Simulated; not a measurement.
Space group P-3m1 (No. 164). a = 3.472 Å, b = 3.472 Å, c = 6.043 Å, α = 90.00°, β = 90.00°, γ = 120.00°
```json
{"atom": "Ca", "site": "1b", "symmetry": "-3m.", "x": "0.0000", "y": "0.0000", "z": "0.5000"}
{"atom": "Zn", "site": "2d", "symmetry": "3m.", "x": "0.6667", "y": "0.3333", "z": "0.1393"}
{"atom": "N", "site": "2d", "symmetry": "3m.", "x": "0.6667", "y": "0.3333", "z": "0.7592"}
```

Equation of state of this CaZn2N2 structure (not necessarily the ground state), with shape and atoms relaxed at each volume where symmetry leaves them free. Method: DFT PBE, scalar-relativistic, plane waves, PAW.

Settings: cutoff 420 eV, Γ-centred mesh 9×9×6 on the computed 5-atom cell, Gaussian smearing of 0.02 eV; no spin polarisation.

```json
{"V (Å³/atom)": "11.102", "E − E(largest V) (meV/atom)": "45.81", "P (GPa)": "20.28", "gap on mesh (eV)": "1.19"}
{"V (Å³/atom)": "11.481", "E − E(largest V) (meV/atom)": "5.65", "P (GPa)": "13.90", "gap on mesh (eV)": "1.04"}
{"V (Å³/atom)": "11.859", "E − E(largest V) (meV/atom)": "-20.60", "P (GPa)": "8.49", "gap on mesh (eV)": "0.90"}
{"V (Å³/atom)": "12.238", "E − E(largest V) (meV/atom)": "-35.08", "P (GPa)": "3.90", "gap on mesh (eV)": "0.77"}
{"V (Å³/atom)": "12.616", "E − E(largest V) (meV/atom)": "-39.54", "P (GPa)": "0.00", "gap on mesh (eV)": "0.64"}
{"V (Å³/atom)": "12.995", "E − E(largest V) (meV/atom)": "-35.55", "P (GPa)": "-3.31", "gap on mesh (eV)": "0.52"}
{"V (Å³/atom)": "13.373", "E − E(largest V) (meV/atom)": "-24.31", "P (GPa)": "-6.12", "gap on mesh (eV)": "0.40"}
{"V (Å³/atom)": "13.878", "E − E(largest V) (meV/atom)": "0.00", "P (GPa)": "-9.21", "gap on mesh (eV)": "0.24"}
```

Task: Fit a third-order Birch–Murnaghan equation to E(V).

Result: V0 = 12.62 Å³/atom, B0 = 119 GPa, B0' = 4.4.

Wall time of the runs with 5 atoms in the input, where recorded: PBE fixed-volume relaxation (7 runs), 16 to 20 s each on one thread (processor not recorded); PBE cell relaxation, 46 s on 2 threads of Arm Neoverse V1. Launch command of the longest: `dft run input.yaml --threads 2 --pin off --max-ram 5120MiB --backend cpu --events-out ev --progress --plain --runs-dir out`. This isn't a like-for-like benchmark. Some hosts were shared, so the times are rough. The program was a development build.
